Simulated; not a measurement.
**Straining BN**

Level of theory: DFT r2SCAN, scalar-relativistic, plane waves, PAW. (500 eV cutoff, 12×12×4 k-mesh, Gaussian smearing of 0.02 eV, no spin polarisation)

Reference structure (relaxed):

```yaml
crystal:
  lattice:
    - [2.50093, 0.00000, 0.00000]
    - [-1.25046, 2.16587, 0.00000]
    - [0.00000, 0.00000, 6.87426]
  atoms:
    - { symbol: B, position: [0.33333, 0.66667, 0.25000] }
    - { symbol: B, position: [0.66667, 0.33333, 0.75000] }
    - { symbol: N, position: [0.33333, 0.66667, 0.75000] }
    - { symbol: N, position: [0.66667, 0.33333, 0.25000] }
```

Deformation: biaxial strain in the a-b plane, with the length and tilt of c and the atoms relaxed, all within the symmetry that the strain leaves. Energies are extrapolated to zero smearing. Gaps are generalised Kohn–Sham gaps over the whole zone.

```csv
strain (%),ΔE (meV/atom),a (Å),b (Å),c (Å),gap (eV)
-6.0,262.2,2.351,2.351,6.877,5.19
-4.0,110.6,2.401,2.401,6.890,5.10
-2.0,26.2,2.451,2.451,6.889,4.99
+0.0,0.0,2.501,2.501,6.874,4.89
+2.0,23.7,2.551,2.551,6.873,4.74
+4.0,90.3,2.601,2.601,6.857,4.63
+6.0,193.2,2.651,2.651,6.830,4.51
```

Problem. What stiffness (1/V) d²E/dε² at zero strain does a cubic fit over all points give?

Solution. A cubic fit gives (1/V) d²E/dε² = 2179 GPa at zero strain (twice the biaxial modulus).

Problem. How does the free axis c answer a small strain?

Solution. Between the innermost points its strain is -0.06 times the applied one.

Problem. How fast does the gap move with strain on either side?

Solution. -53 meV per percent on the compressed side and -71 meV per percent on the stretched side; it is indirect at -2.0 %, indirect at zero and indirect at +2.0 %.

Cost: 14 of the runs behind this (inputs of 4 atoms) needed 4.1 to 36 s of wall time each (median 8.8 s), on one thread of Arm Neoverse V1. Among them: r2SCAN single point, 4.1 s; r2SCAN cell relaxation (6 runs), 17 to 36 s each. Launch command: `dft run input.yaml --threads 1 --pin off --max-ram 2560MiB --backend cpu --events-out ev --progress --plain --runs-dir out`. The times give a sense of scale, and aren't a controlled comparison. The hosts were shared, so the times are rough. The program was a development build.
